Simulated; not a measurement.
## LiAu: what changed settings do

The reference input for the program (plane-wave DFT with PAW):

```yaml
crystal:
  lattice:
    - [3.08394824, 0.0, 0.0]
    - [0.0, 3.08394824, 0.0]
    - [0.0, 0.0, 3.08394824]
  atoms:
    - { symbol: Li, position: [0.0, 0.0, 0.0] }
    - { symbol: Au, position: [0.5, 0.5, 0.5] }
basis:
  ecutwfc: 420
kpoints:
  mp_grid: { grid: [6, 6, 6] }
hamiltonian:
  xc: pbe
scf:
  occupations: { method: gaussian, width: 0.1 }
output:
  forces: true
  stress: true
  eigenvalues: true
```

Command:

```bash
dft run input.yaml --threads 1 --pin off --max-ram 1331MiB --backend cpu --events-out ev --progress --plain --runs-dir out
```

The run converges in 6 SCF iterations on 20 irreducible k-points: pressure 3.88 GPa, no gap.

These settings were drawn at random to show what each does; none of the numbers is a converged property of the crystal. Each trial's input is given as a difference from the reference's; energies are extrapolated to zero smearing where there is one, and pressure is positive in compression.

Trial 1:

```diff
 basis:
+  ecutrho_ratio: 2
 scf:
+  mixing: { ndim: 4, preconditioner: kerker_dos }
+  self_checks: high
+  max_iter: 99
```

The run converges in 6 SCF iterations on 20 irreducible k-points: energy 0.51 meV per atom below the reference, pressure 3.90 GPa, no gap. It warns that the density cutoff lies under the recommended one.

Trial 2:

```diff
-basis:
-  ecutwfc: 420
+basis: {}
 kpoints:
-  mp_grid: { grid: [6, 6, 6] }
+  mp_grid: { grid: [1, 4, 6] }
 hamiltonian:
-  xc: pbe
+  xc: rpbe
+  dispersion: d4
+  pseudopotentials: { kind: nc }
 scf:
+  n_extra_bands: 3
```

The run converges in 10 SCF iterations on 12 irreducible k-points: at 1034 eV, the cutoff that these potentials take when none is typed, pressure -2.94 GPa, no gap. It warns that the mesh lowers the symmetry.

Trial 3:

```diff
-basis:
-  ecutwfc: 420
+basis: {}
 hamiltonian:
+  pseudopotentials: { kind: nc }
```

The run converges in 8 SCF iterations on 20 irreducible k-points: at 1034 eV, the cutoff that these potentials take when none is typed, pressure 3.89 GPa, no gap.

Trial 4:

```diff
 crystal:
   lattice:
-    - [3.08394824, 0.0, 0.0]
-    - [0.0, 3.08394824, 0.0]
-    - [0.0, 0.0, 3.08394824]
+    - [2.9631134989, 0.0, 0.0]
+    - [0.0, 2.9631134989, 0.0]
+    - [0.0, 0.0, 2.9631134989]
 hamiltonian:
-  xc: pbe
+  xc: blyp
+  pseudopotentials: { kind: paw, accuracy: perfect }
 scf:
-  occupations: { method: gaussian, width: 0.1 }
+  occupations: { method: methfessel_paxton, width: 0.44 }
+  convergence: { dr2_threshold: "1e-13 eV" }
+  max_iter: 62
```

The program refuses the input:

```text
Error: YAML parse error: error: line 15 column 44: unknown variant `perfect`, expected one of standard, stringent, lanthanide_3plus
```

Next try, with these keys changed back:

```diff
 hamiltonian:
-  pseudopotentials: { kind: paw, accuracy: perfect }
```

The run converges in 8 SCF iterations on 20 irreducible k-points: pressure 21.24 GPa, no gap.

Trial 5:

```diff
 basis:
-  ecutwfc: 420
+  ecutwfc: 240
 kpoints:
-  mp_grid: { grid: [6, 6, 6] }
+  mp_grid: { grid: [2, 2, 2] }
 hamiltonian:
-  xc: pbe
+  xc: r2scan
+  pseudopotentials: { kind: nc }
 scf:
+  convergence: { dr2_threshold: "1e-13 eV" }
```

The run converges in 12 SCF iterations on 4 irreducible k-points: pressure 37.44 GPa (unreliable at so low a cutoff), no gap. It warns that the cutoff lies under the recommended one, 1034 eV for these potentials.

Trial 6:

```diff
 crystal:
   atoms:
-    - { symbol: Au, position: [0.5, 0.5, 0.5] }
+    - { symbol: Au, position: [0.5, 0.5, 0.5], spin: 3.0 }
 basis:
-  ecutwfc: 420
+  ecutwfc: 510
 scf:
-  occupations: { method: gaussian, width: 0.1 }
+  occupations: { method: cold, width: 0.02 }
+  lower_state_search: "off"
 output:
+  populations: true
+magnetization:
+  spin_polarized: true
```

The run converges in 16 SCF iterations on 20 irreducible k-points: energy 0.13 meV per atom below the reference, pressure 3.89 GPa, no gap, cell moment 0.07 μB. It warns that the starting moments were lost; that the state wasn't tested for a lower one.

Wall times with 2 atoms in the input, where recorded: r2SCAN single point, 1 s; BLYP single point, 2.4 s; RPBE+D4 single point, 3.2 s; PBE single point (4 runs), 1.8 to 5.5 s each. They ran on one thread (processor not recorded). The times give a sense of scale, and aren't a controlled comparison. The program was a development build.
